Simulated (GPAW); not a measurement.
AgO in GPAW: convergence with convergence criteria

AgO:

```xyz
2
Lattice="0.0000 2.4080 2.4080 2.4080 0.0000 2.4080 2.4080 2.4080 0.0000" Properties=species:S:1:pos:R:3 pbc="T T T"
Ag    0.0000    0.0000    0.0000
O     3.6120    3.6120    3.6120
```

- Program: GPAW 26.7.0
- Task: convergence study
- Functional: PBE
- Potentials or basis: GPAW PAW data sets (gpaw-data 1.2.1)
- Cutoff: 800 eV
- Basis: pw
- k mesh: 7 × 7 × 7
- Occupations: fermi-dirac, width 0.05 eV
- Spin: no spin polarisation

These are the settings of the first run; the series varies convergence criteria, with any setting tied to it.

Hardware: 1 thread of Arm Neoverse V1, on a shared host.

```tsv
convergence criteria	energy less the tightest run, at zero smearing (meV/atom)	pressure (GPa)	SCF cycles	CPU time (s)	peak memory (GiB)
density=0.001 energy=0.01 eigenstates=0.0001	0.01	17.97	6	11	0.16
default	0.00	18.04	9	16	0.16
density=1e-05 energy=1e-05	0.00	18.04	10	16	0.16
density=1e-05 forces=0.0001	0.00	18.04	11	17	0.16
density=1e-06 energy=1e-06 eigenstates=1e-10	0.00	18.04	11	18	0.16
```

Against the tightest run, the energy stays within 1 meV/atom from density=0.001 energy=0.01 eigenstates=0.0001 on; the pressure stays within 0.1 GPa from density=0.001 energy=0.01 eigenstates=0.0001 on. The tightest run that finished is the yardstick and may itself not be fully converged.

Caveat, for the tightest run too: so large a pressure means that the cell lies far from this level's equilibrium, or that cutoff or potentials fall short; an odd number of electrons without spin polarisation forces a metal; a magnetic or distorted state may lie lower.
